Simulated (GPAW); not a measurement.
**AlAs in GPAW: convergence with convergence criteria**

The system is AlAs.

```
As Al
1.0
     0.00000    2.83040    2.83040
     2.83040    0.00000    2.83040
     2.83040    2.83040    0.00000
As Al
1 1
Direct
  0.78493 0.72929 0.75157
  0.95095 0.05065 0.00243
```

The cell isn't the ideal one: atoms moved at random, drawn with an rms of 0.15 Å.

```yaml
Program: GPAW 26.7.0
Task: convergence study
Functional: PBE
Potentials_or_basis: GPAW PAW data sets (gpaw-data 1.2.1)
Cutoff: 600 eV
Basis: pw
k_mesh: 5 × 5 × 5
Occupations: fermi-dirac, width 0.05 eV
Spin: no spin polarisation
```

These are the settings of the first run; the series varies convergence criteria, with any setting tied to it.

Hardware: 1 thread of Arm Neoverse V1, on a shared host.

| convergence criteria | energy less the tightest run, at zero smearing (meV/atom) | SCF cycles | CPU time (s) | peak memory (GiB) |
| --- | --- | --- | --- | --- |
| density=0.001 energy=0.01 eigenstates=0.0001 | 0.00 | 7 | 16 | 0.17 |
| default | 0.00 | 8 | 20 | 0.17 |
| density=1e-05 energy=1e-05 | 0.00 | 9 | 21 | 0.17 |
| density=1e-05 forces=0.0001 | 0.00 | 10 | 22 | 0.17 |
| density=1e-06 energy=1e-06 eigenstates=1e-10 | 0.00 | 11 | 25 | 0.17 |

Against the tightest run, the energy stays within 1 meV/atom from density=0.001 energy=0.01 eigenstates=0.0001 on. The tightest run that finished is the yardstick and may itself not be fully converged.

Caveat, for the tightest run too: the k mesh is coarse.
